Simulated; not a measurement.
**ZrPt₃: strain energy, fitted**

ZrPt₃, Pm-3m, a = 3.997 Å. The structure is a COD entry; whether it is the stable form wasn't checked. The program: PBEsol, PAW, 420 eV, Γ-centred 14×14×14 mesh on 4 atoms, Gaussian smearing 0.10 eV; no spin polarisation. Series: equal strain along all axes, cell held, atoms fixed by symmetry; x is the strain in per cent. y is the free energy over the unstrained cell, V0 = 15.964 Å³/atom.

```
x (%) y (meV/atom)
 -6.0             ?
 -4.0        209.80
 -2.0         48.28
  0.0          0.00
  2.0         41.66
  4.0        154.01
  6.0        321.15
```

**Question.** Fit y = c2 x² + c3 x³ to the other rows, turn c2 into a modulus, and predict the missing energy.

**Answer.** Least squares on the rows shown. y = 11.407 x² − 0.41760 x³. In eV per unit strain² c2 is 114.1; the stiffness is B for this strain (E = 9/2 B V0 ε², shape held): 2 × 114.1 × 160.2 / (9 × 15.964) = 254 GPa. At x = -6.0 the fit asked for gives 500.85 meV/atom. The run gave 512.71 meV/atom, so the fit is 11.86 meV/atom too low, 2.3 % of the span of the series, against an rms of 0.98 meV/atom on the fitted rows. The row lies outside the fitted range. With a term in x⁴ added, a fit to the same known rows predicts 509.44 meV/atom, so most of the miss is curvature that the known rows already hold.

Spin–orbit coupling is left out, which can shift energies with elements as heavy as these.

Timing: 7 of the runs behind this (PBEsol single point; inputs of 4 atoms) took 9.5 to 14 s of wall time each (median 11 s), on one thread of Arm Neoverse V2. Launch command: `dft run input.yaml --threads 1 --pin off --max-ram 2560MiB --backend cpu --events-out ev --progress --plain --runs-dir out`. The hosts were shared, and the program was a development build.
